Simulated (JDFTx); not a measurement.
RuN:

```
Ru N
1.0
     0.00000    2.28214    2.28214
     2.28214    0.00000    2.28214
     2.28214    2.28214    0.00000
Ru N
1 1
Direct
  0.00000 0.00000 0.00000
  0.25000 0.25000 0.25000
```

The cell comes from a database or a generator and needn't be the stable form of this composition.

A run of JDFTx 1.7.0 (patched build) on this cell left the log below. Logs are shortened: lines on timing, memory, paths and dates and some standing lists are left out, and cuts for length are marked.

```text
*************** JDFTx 1.7.0 (patched build) ***************

Input parsed successfully to the following command list (including defaults):
[... the input with its defaults ...]

---------- Setting up symmetries ----------

Found 48 point-group symmetries of the bravais lattice
Found 24 space-group symmetries with basis
Applied RMS atom displacement 0 bohrs to make symmetries exact.

---------- Initializing the Grid ----------
R =
[            0      4.31261      4.31261  ]
[      4.31261            0      4.31261  ]
[      4.31261      4.31261            0  ]
unit cell volume = 160.417
G =
[  -0.728466   0.728466   0.728466  ]
[   0.728466  -0.728466   0.728466  ]
[   0.728466   0.728466  -0.728466  ]
Minimum fftbox size, Smin = [  52  52  52  ]
Chosen fftbox size, S = [  54  54  54  ]

---------- Initializing tighter grid for wavefunction operations ----------
R =
[            0      4.31261      4.31261  ]
[      4.31261            0      4.31261  ]
[      4.31261      4.31261            0  ]
unit cell volume = 160.417
G =
[  -0.728466   0.728466   0.728466  ]
[   0.728466  -0.728466   0.728466  ]
[   0.728466   0.728466  -0.728466  ]
Minimum fftbox size, Smin = [  36  36  36  ]
Chosen fftbox size, S = [  36  36  36  ]

---------- Exchange Correlation functional ----------
Initalized PBE GGA exchange.
Initalized PBE GGA correlation.

---------- Setting up pseudopotentials ----------
Width of ionic core gaussian charges (only for fluid interactions / plotting) set to 0

Reading pseudopotential file 'pseudo/Ru.upf':
  'Ru' pseudopotential, 'PBE' functional
  Generated using ONCVPSP code by D. R. Hamann
  16 valence electrons, 4 orbitals, 6 projectors, 1001 radial grid points, with lMax = 2
    4S    l: 0   occupation:  2.0   eigenvalue: -2.806593
    4P    l: 1   occupation:  6.0   eigenvalue: -1.705763
    4D    l: 2   occupation:  7.0   eigenvalue: -0.191184
    5S    l: 0   occupation:  1.0   eigenvalue: -0.155807
  Core radius for overlap checks: 1.34 bohrs.

[... 41 lines left out ...]
LCAOMinimize: Converged (|Delta F|<1.000000e-06 for 2 iters).

-------- Electronic minimization -----------
Will mix electronic density at each iteration.
	FillingsUpdate:  mu: +0.614994945  nElectrons: 21.000000
	FillingsUpdate:  mu: +0.601670935  nElectrons: 21.000000
SCF: Cycle:  0   F: -105.214977605589496   dF: -5.279e-02   |Residual|: 5.084e-02   |deigs|: 1.059e-01
	FillingsUpdate:  mu: +0.598403283  nElectrons: 21.000000
SCF: Cycle:  1   F: -105.215709441674633   dF: -7.318e-04   |Residual|: 2.663e-02   |deigs|: 1.117e-02
	FillingsUpdate:  mu: +0.596887953  nElectrons: 21.000000
SCF: Cycle:  2   F: -105.215749796055846   dF: -4.035e-05   |Residual|: 4.389e-03   |deigs|: 3.275e-03
	FillingsUpdate:  mu: +0.597432850  nElectrons: 21.000000
SCF: Cycle:  3   F: -105.215757960990942   dF: -8.165e-06   |Residual|: 2.672e-03   |deigs|: 8.402e-04
	FillingsUpdate:  mu: +0.597678855  nElectrons: 21.000000
SCF: Cycle:  4   F: -105.215764671522692   dF: -6.711e-06   |Residual|: 9.125e-04   |deigs|: 4.154e-04
	FillingsUpdate:  mu: +0.597547972  nElectrons: 21.000000
SCF: Cycle:  5   F: -105.215764947232273   dF: -2.757e-07   |Residual|: 4.883e-04   |deigs|: 2.211e-04
	FillingsUpdate:  mu: +0.597604911  nElectrons: 21.000000
SCF: Cycle:  6   F: -105.215765003572116   dF: -5.634e-08   |Residual|: 6.451e-05   |deigs|: 9.353e-05
	FillingsUpdate:  mu: +0.597617809  nElectrons: 21.000000
SCF: Cycle:  7   F: -105.215765008417847   dF: -4.846e-09   |Residual|: 3.150e-05   |deigs|: 4.945e-05
	FillingsUpdate:  mu: +0.597614901  nElectrons: 21.000000
SCF: Cycle:  8   F: -105.215765009611346   dF: -1.193e-09   |Residual|: 5.666e-06   |deigs|: 4.351e-05
	FillingsUpdate:  mu: +0.597615057  nElectrons: 21.000000
SCF: Cycle:  9   F: -105.215765009831202   dF: -2.199e-10   |Residual|: 5.047e-06   |deigs|: 3.012e-05
	FillingsUpdate:  mu: +0.597614719  nElectrons: 21.000000
SCF: Cycle: 10   F: -105.215765009898462   dF: -6.726e-11   |Residual|: 2.941e-06   |deigs|: 6.937e-05
SCF: Converged (|Delta E|<1.000000e-09 for 2 iters).

Setting wave functions to eigenvectors of Hamiltonian
Converging empty states (this may take a while): |deigs|: 1.870e-04

# Stress tensor in Cartesian coordinates [Eh/a0^3]:
[  7.51762e-05            0            0  ]
[            0  7.51762e-05            0  ]
[            0            0  7.51762e-05  ]

# Ionic positions in lattice coordinates:
ion Ru   0.000000000000000   0.000000000000000   0.000000000000000 1
ion N   0.250000000000000   0.250000000000000   0.250000000000000 1

# Forces in Cartesian coordinates:
force Ru  -0.000000000000000  -0.000000000000000  -0.000000000000000 1
force N  -0.000000000000000   0.000000000000000   0.000000000000000 1

# Energy components:
   Eewald =      -82.1228162290901196
       EH =       21.4478151468158309
     Eloc =      -77.1641743569032172
      Enl =        6.8570447208084291
      Exc =      -20.0754935254091045
 Exc_core =        6.2205875509698316
       KE =       39.6217553566029395
-------------------------------------
     Etot =     -105.2152813362054076
       TS =        0.0004836736930509
-------------------------------------
        F =     -105.2157650098984618

IonicMinimize: Iter:   0  F: -105.215765009898462  |grad|_K:  1.297e-35
IonicMinimize: Converged (|grad|_K<1.000000e-04).

#--- Lowdin population analysis ---
# oxidation-state Ru +0.658
# oxidation-state N -0.553

Dumping 'run.eigStats' ...
	eMin: -2.091306 at state 0 ( [ +0.000000 +0.000000 +0.000000 ] spin 0 )
	HOMO: +0.596513 at state 36 ( [ +0.100000 +0.300000 +0.500000 ] spin 0 )
	mu  : +0.597614
	LUMO: +0.598213 at state 38 ( [ +0.100000 +0.300000 -0.300000 ] spin 0 )
	eMax: +1.222024 at state 21 ( [ +0.000000 +0.200000 -0.200000 ] spin 0 )
	HOMO-LUMO gap: +0.001700
	Optical gap  : +0.033228 at state 30 ( [ +0.000000 +0.500000 +0.500000 ] spin 0 )
Done!
```

Question: Write the input and the command behind it.

Answer: Single point with PBE, no spin polarisation. The files as run (others can give the same):

RuN.in
```
lattice \
    0.0000000000     4.3126139089     4.3126139089 \
    4.3126139089     0.0000000000     4.3126139089 \
    4.3126139089     4.3126139089     0.0000000000
coords-type Lattice
ion Ru     0.0000000000     0.0000000000     0.0000000000 1
ion N      0.2500000000     0.2500000000     0.2500000000 1

ion-species pseudo/Ru.upf
ion-species pseudo/N.upf
elec-cutoff 42 336
elec-ex-corr gga-PBE
kpoint-folding 10 10 10
elec-smearing Fermi 0.0018374661
elec-n-bands 17
electronic-SCF nIterations 100 energyDiffThreshold 1e-09
electronic-minimize nIterations 30 energyDiffThreshold 1e-7
converge-empty-states yes
forces-output-coords Cartesian

dump-name run.$VAR
dump End Ecomponents EigStats BandEigs Kpoints Forces Stress
```

Potentials or basis: PseudoDojo-SR-PBE-0.5-standard.
Launch:
```bash
$ jdftx -c 1 -i RuN.in -o RuN.out
```

The PBE single point behind this (2 atoms in its input) needed 76 s (wall time) on one thread of Arm Neoverse V1. The host was shared with other jobs, which can slow a run.
